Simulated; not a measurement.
# IrO₂, space group I4_1/amd: a comparison of functionals at one structure

Run with the program's Python interface.

The script, `iro2.py`:
```python
# -*- coding: utf-8 -*-
"""Functional comparison for IrO2 (totals differ with the potentials too)."""

import warnings

import dft as az
from pymatgen.core import Lattice, Structure
from pymatgen.io.ase import AseAtomsAdaptor
from tabulate import tabulate


def main():
    warnings.simplefilter("ignore", az.DeckWarning)

    pmg_structure = Structure(
        Lattice([(-1.962624, 1.962624, 4.890292), (1.962624, -1.962624, 4.890292), (1.962624, 1.962624, -4.890292)]),
        ["Ir", "Ir", "O", "O", "O", "O"],
        [
            (0.0, 0.0, 0.0),
            (0.75, 0.25, 0.5),
            (0.959604, 0.459604, 0.5),
            (0.209604, 0.209604, 0.0),
            (0.540396, 0.040396, 0.5),
            (0.790396, 0.790396, 0.0),
        ],
    )
    cell = az.Crystal.from_ase(AseAtomsAdaptor.get_atoms(pmg_structure))

    model = cell.calculation().occupations("Marzari-Vanderbilt", width=0.05).pseudopotentials("paw").kpoints(8)

    rows = []
    for value in ["blyp", "pbesol", "lda"]:
        report = model.functional(value).run(threads=1).report
        rows.append((value, report["free_energy_ev"] / len(report["lattice"]["sites"]), report["n_iterations"], report["n_kpoints"]))

    print(tabulate(rows, headers=["functional", "F/atom (eV)", "iterations", "k-points"], floatfmt=".4f", tablefmt="grid"))


if __name__ == "__main__":
    main()
```

```console
$ python iro2.py
+--------------+---------------+--------------+------------+
| functional   |   F/atom (eV) |   iterations |   k-points |
+==============+===============+==============+============+
| blyp         |    -4365.4768 |            7 |         59 |
+--------------+---------------+--------------+------------+
| pbesol       |    -4305.7653 |            8 |         59 |
+--------------+---------------+--------------+------------+
| lda          |    -4256.8238 |            7 |         59 |
+--------------+---------------+--------------+------------+
```

What to keep in mind:
- Spin is left out of this run.
- BLYP can be off by several per cent in the lattices of metals, and by several GPa in the pressure at a fixed cell.
- The mesh is modest for a metal, so energies can be off by several to tens of meV an atom and pressures by half a GPa or more; differences at equal mesh fare better.
- Spin-orbit coupling, which matters for elements this heavy, is left out.
- This cell is a computed structure, which may not be the phase found in nature.
- Total energies of different functionals can't be compared; pressures, moments and gaps at this one structure can.
- Finished in 23 s on 1 thread of Arm Neoverse V1 (shared host), peak memory 0.51 GiB.
